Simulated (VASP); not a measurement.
YS:

```
Y S
1.0
     0.00000    2.74365    2.74365
     2.74365    0.00000    2.74365
     2.74365    2.74365    0.00000
Y S
1 1
Cartesian
  2.7437 2.7437 2.7437
  0.0000 0.0000 0.0000
```

| Item | Value |
| --- | --- |
| Program | VASP 6.6.1 |
| Task | relaxation of cell and atoms |
| Functional | r2SCAN |
| Potentials or basis | VASP PAW PBE potentials, release 64 (Y_sv, S) |
| Cutoff | 600 eV |
| k mesh | 8 × 8 × 8 |
| Occupations | gaussian, width 0.02 eV |
| Spin | no spin polarisation |

At the start: pressure 2.2 GPa; volume 20.65 Å³/atom.

How do energy, volume and symmetry change on relaxing?

Over 3 steps the energy falls by 3.0 meV/atom and the volume is 21.10 Å³/atom (+2.2 %); space group Fm-3m (No. 225, to 0.05 Å).

The path:
```tsv
step	energy change (eV)	largest force (eV/Å)	pressure (GPa)	volume (Å³)
1	0.0000	0.0000	2.23	41.31
2	-0.0009	0.0000	-1.90	43.05
3	-0.0060	0.0000	0.00	42.20
```

Final structure:
```yaml
crystal:
  lattice:
    - [0.00000, 2.76320, 2.76320]
    - [2.76320, 0.00000, 2.76320]
    - [2.76320, 2.76320, 0.00000]
  atoms:
    - { symbol: Y, position: [0.50000, 0.50000, 0.50000] }
    - { symbol: S, position: [0.00000, 0.00000, 0.00000] }
```

Caveat: the PAW data sets were made with another functional, which shifts forces and pressure a little.

Time and hardware: the r2SCAN cell relaxation behind this (2 atoms in its input) needed 5.1 min (wall time) on one MPI rank of Intel Xeon Platinum 8259CL (Skylake/Cascade Lake). The command was `mpirun -np 1 vasp_std > vasp.out`. The host was shared, so the time is rough.
